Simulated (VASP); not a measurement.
## SiO2 under changes of volume

One of the cells (15.486 Å³/atom); the others are scaled copies at fixed shape and fractional positions:

```
Si O
1.0
     5.01102    0.00000    0.00000
    -2.50551    4.33967    0.00000
     0.00000    0.00000    8.54546
Si O
4 8
Direct
  0.33333 0.66667 0.43697
  0.33333 0.66667 0.06303
  0.66667 0.33333 0.56303
  0.66667 0.33333 0.93697
  0.41080 0.00000 0.00000
  0.33333 0.66667 0.25000
  0.66667 0.33333 0.75000
  0.00000 0.58920 0.50000
  0.58920 0.58920 0.00000
  0.58920 0.00000 0.50000
  0.41080 0.41080 0.50000
  0.00000 0.41080 0.00000
```

The cell comes from a database or a generator and needn't be the stable form of this composition.

| Item | Value |
| --- | --- |
| Program | VASP 6.6.1 |
| Functional | LDA |
| Potentials or basis | VASP PAW LDA potentials, release 64 (Si, O) |
| Cutoff | 520 eV |
| k mesh | 6 × 6 × 4 |
| Occupations | gaussian, width 0.02 eV |
| Spin | no spin polarisation |

| volume (Å³/atom) | energy over the lowest point (meV/atom) | pressure (GPa) | gap on the mesh (eV) | largest force (eV/Å) |
| --- | --- | --- | --- | --- |
| 14.866 | 15.38 | 7.5 | 5.54 | 0.463 |
| 15.176 | ? | ? | ? | ? |
| 15.486 | 0.00 | 0.3 | 5.41 | 0.006 |
| 15.796 | 2.15 | -2.8 | 5.33 | 0.196 |
| 16.105 | 10.06 | -5.7 | 5.25 | 0.383 |

Question: What does the run at 15.176 Å³/atom give?

Answer: Energy over the lowest point 4.18 meV/atom; pressure 3.7 GPa; gap on the mesh 5.48 eV; largest force 0.226 eV/Å.

Worked out: A Birch-Murnaghan fit of order 2 (a polynomial in V^(-2/3)) to the other rows has its minimum at 15.53 Å³/atom with B0 = V·E''(V) = 162 GPa at fixed shape and positions, which overstates the stiffness. It gives 4.17 meV/atom at 15.176 Å³/atom, against the run's 4.18, and -dE/dV = 3.9 GPa, against 3.7. A parabola through the other rows of the gap, of slope -3.23 eV per unit of ln V there, gives 5.48 eV, against the run's 5.48.

Energies are extrapolated to zero smearing.

A mesh can miss the band edges.

Run times: 5 timed runs behind this (LDA equation of state; inputs of 12 atoms) took 30 to 32 s of wall time each (median 30 s), on 4 MPI ranks of Intel Xeon Platinum 8488C (Sapphire Rapids). Launch command: `mpirun -np 4 vasp_std > vasp.out`. The hosts were shared with other jobs.
